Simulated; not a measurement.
**CaSi₂: frozen-core PAW against all-electron methods**

```
Ca Si
1.0
     3.88439    0.00000    0.00000
    -1.94220    3.36398    0.00000
     0.00000    0.00000    4.91773
Ca Si
1 2
Direct
  0.00000 0.00000 0.00000
  0.66667 0.33333 0.58437
  0.33333 0.66667 0.41563
```

Atoms are numbered in the order listed.

Structure from Materials Project entry mp-8372 (possibly hypothetical), not relaxed further.

Methods: DFT, r2SCAN, PAW with the program's default frozen-core files, scalar-relativistic; DFT, r2SCAN, all-electron LAPW, scalar-relativistic.

For PAW: a Γ-centred 11×11×8 k mesh, Fermi–Dirac smearing of 0.03 eV, cutoff 500 eV, no spin polarisation; the PAW files were made with PBE, and the program remakes their frozen cores for this functional. LAPW targets a basis error of 0.5 meV/atom. The runs share mesh, smearing and spin set-up. Plane-wave (PAW) pressures include the program's estimate of the Pulay term.

Stress and pressure are positive in compression.

Levels count from the Fermi level.

PAW results:

```
                      quantity     PAW
                pressure (GPa)   -0.02
               stress xx (GPa)   -0.06
               stress zz (GPa)    0.05
        force on Si2, z (eV/Å)   0.020
highest filled level at K (eV)  -2.305
  lowest empty level at K (eV)   1.709
highest filled level at Γ (eV)  -1.884
  lowest empty level at Γ (eV)   1.314
highest filled level at A (eV)  -1.583
  lowest empty level at A (eV)   0.814
```

Question: What does full-potential LAPW give for the same quantities?

Answer: 
```tsv
quantity	LAPW
pressure (GPa)	-0.03
stress xx (GPa)	-0.05
stress zz (GPa)	0.02
force on Si2, z (eV/Å)	0.021
highest filled level at K (eV)	-2.310
lowest empty level at K (eV)	1.707
highest filled level at Γ (eV)	-1.884
lowest empty level at Γ (eV)	1.322
highest filled level at A (eV)	-1.583
lowest empty level at A (eV)	0.812
```

Of two timed runs behind this (inputs of 3 atoms), the shorter took 45 s of wall time and the longer 46 s, on one thread (processor not recorded). The program was a development build.
